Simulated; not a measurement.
MgTl under changes of volume

One of the cells (23.877 Å³/atom); the others are scaled copies at fixed shape and fractional positions:

```
Tl Mg
1.0
     3.62800    0.00000    0.00000
     0.00000    3.62800    0.00000
     0.00000    0.00000    3.62800
Tl Mg
1 1
Direct
  0.50000 0.50000 0.50000
  0.00000 0.00000 0.00000
```

| Item | Value |
| --- | --- |
| Program | unnamed code |
| Functional | PBE |
| Potentials or basis | all-electron LAPW, scalar-relativistic |
| Cutoff | 171 eV (chosen from the basis error) |
| Basis error allowed | 0.0005 eV/atom |
| k mesh | 7 × 7 × 7 |
| Occupations | fermi-dirac, width 0.05 eV |
| Spin | no spin polarisation |

```tsv
volume (Å³/atom)	energy over the lowest point (meV/atom)	pressure (GPa)
22.444	?	?
22.922	15.55	3.3
23.399	7.51	2.2
23.877	2.43	1.3
24.354	0.03	0.5
24.832	0.00	-0.2
25.309	2.06	-0.8
```

Problem. What does the run at 22.444 Å³/atom give?

Solution. Energy over the lowest point 26.90 meV/atom; pressure 4.4 GPa.

Worked out: A Birch-Murnaghan fit of order 3 (a polynomial in V^(-2/3)) to the other rows has its minimum at 24.60 Å³/atom with B0 = V·E''(V) = 38 GPa and B' = 5.0. It gives 26.98 meV/atom at 22.444 Å³/atom, against the run's 26.90, and -dE/dV = 4.4 GPa, against 4.4.

Energies are extrapolated to zero smearing.

Run times: 7 timed runs behind this (PBE single point; inputs of 2 atoms) took 7.9 to 8.8 s of wall time each (median 8.2 s), on one thread of Arm Neoverse N1. Launch command: `dft run input.yaml --threads 1 --pin off --max-ram 3072MiB --backend cpu --events-out ev --progress --plain --runs-dir out`. The hosts were shared, so the times are rough. The program was a development build.
